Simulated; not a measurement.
# LiF (Griceite): the effect of functional

The system is LiF (Griceite).

```
F Li
1.0
     0.00000    1.98678    1.98678
     1.98678    0.00000    1.98678
     1.98678    1.98678    0.00000
F Li
1 1
Cartesian
  1.9868 1.9868 1.9868
  0.0000 0.0000 0.0000
```

The cell isn't the ideal one: volume scaled by 0.96.

Alike in all runs:

| Quantity | Value |
| --- | --- |
| Program | unnamed code |
| Task | single point |
| Potentials or basis | all-electron LAPW, scalar-relativistic |
| Basis error allowed | 0.001 eV/atom |
| k mesh | 11 × 11 × 11 |
| Occupations | fermi-dirac, width 0.05 eV |
| Spin | no spin polarisation |

Q: One run gave: gap on the mesh 9.20 eV; pressure -3.8 GPa. Which functional did it use?
A. r2SCAN
B. LDA
C. PBEsol

A: B.

| functional | cutoff | gap on the mesh (eV) | pressure (GPa) |
| --- | --- | --- | --- |
| LDA | 294 eV (chosen from the basis error) | 9.20 | -3.8 |
| PBEsol | 295 eV (chosen from the basis error) | 9.26 | 1.8 |
| r2SCAN | 296 eV (chosen from the basis error) | 10.45 | 1.0 |

Caveats: an odd mesh through Γ misses points on the zone boundary, where band edges often lie.

Runs at the PBE level aren't shown here.

Wall-clock times with 2 atoms in the input: PBEsol single point, 2.9 s; r2SCAN single point, 4.2 s; LDA single point, 5.5 s. They ran on one thread of AMD EPYC 7R43 (Zen 3). This isn't a like-for-like benchmark. The hosts were shared with other jobs. The program was a development build.
